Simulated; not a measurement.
# MoS2: the effect of functional

The system is MoS2.

```
Mo S
1.0
     1.58000    0.91221    6.15000
    -1.58000    0.91221    6.15000
     0.00000   -1.82443    6.15000
Mo S
1 2
Direct
  0.00000 0.00000 0.00000
  0.41700 0.41700 0.41700
  0.25000 0.25000 0.25000
```

Measurements of this composition are mostly on another form, of space group No. 194.

Alike in all runs:

```yaml
Program: an electronic-structure code
Task: band structure
Potentials_or_basis: all-electron LAPW, scalar-relativistic
Cutoff: 246 eV (chosen from the basis error)
Basis_error_allowed: 0.002 eV/atom
k_mesh: 10 × 10 × 10
Occupations: fermi-dirac, width 0.05 eV
Spin: no spin polarisation
```

One run gave: gap on the mesh 0.91 eV; pressure 0.4 GPa; largest force 0.26 eV/Å. Which functional did it use?
A. r2SCAN
B. PBE
C. PBEsol
D. LDA

C.

```tsv
functional	gap on the mesh (eV)	pressure (GPa)	largest force (eV/Å)
PBEsol	0.91	0.4	0.26
LDA	0.88	-2.4	0.09
r2SCAN	1.06	4.2	0.36
PBE	0.96	5.4	0.52
```

A k mesh can miss the band edges.

Wall time of the runs with 3 atoms in the input: LDA band structure, 50 s; PBEsol band structure, 51 s; PBE band structure, 51 s; r2SCAN band structure, 55 s. They ran on 2 threads of Arm Neoverse V2. This isn't a like-for-like benchmark. The hosts were shared, so the times are rough. The program was a development build.
